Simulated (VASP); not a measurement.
# Density of states for 6 body-centred cubic elements

LDA, VASP 6.6.1. Cutoff, mesh and other numerical settings are chosen for each system.

| System | k mesh | States at the Fermi level (1/eV/atom) |
|---|---|---|
| Al | 28 × 28 × 28 | 0.412 |
| Rb | 16 × 16 × 16 | 0.929 |
| Zr | 25 × 25 × 25 | 1.783 |
| In | 30 × 30 × 30 | 0.464 |
| Au | 34 × 34 × 34 | 0.295 |
| Pb | 29 × 29 × 29 | 0.606 |

Limits: Spin-orbit coupling is left out, which matters most with heavy elements.

## Input for Al

INCAR.step1:
```
SYSTEM = Al
GGA = CA
ISMEAR = 1
SIGMA = 0.1
LWAVE = .FALSE.
LCHARG = .TRUE.
NBANDS = 16
PREC = Accurate
LASPH = .TRUE.
LREAL = .FALSE.
ALGO = Normal
EDIFF = 1E-6
NELM = 120
GGA_COMPAT = .FALSE.
ENCUT = 480
```

INCAR.step2, as INCAR.step1 but for:
```
- ISMEAR = 1
- SIGMA = 0.1
- LCHARG = .TRUE.
+ ISMEAR = -5
+ LCHARG = .FALSE.
+ NEDOS = 4001
+ LORBIT = 11
+ EMIN = -8.9314
+ EMAX = 16.0686
+ ICHARG = 11
```

KPOINTS.step1:
```
k-points
0
Gamma
  13 13 13
```

KPOINTS.step2:
```
Automatic mesh
0
Gamma
  28 28 28
  0 0 0
```

POSCAR:
```
Al
1.0
   -1.5912186900      1.5912186900      1.5912186900
    1.5912186900     -1.5912186900      1.5912186900
    1.5912186900      1.5912186900     -1.5912186900
Al
1
Direct
    0.0000000000      0.0000000000      0.0000000000
```

Commands (each step's output is kept before the next begins):
```
cat potpaw_LDA.64/Al/POTCAR > POTCAR
cp INCAR.step1 INCAR
cp KPOINTS.step1 KPOINTS
mpirun -np 1 vasp_std > vasp.out
cp INCAR.step2 INCAR
cp KPOINTS.step2 KPOINTS
mpirun -np 1 vasp_std > vasp.out
```

Timing: 6 timed runs behind this took 38 s to 5.1 min of wall time each (median 78 s), on one MPI rank of various AMD EPYC and Intel Xeon processors. The hosts were shared with other jobs.
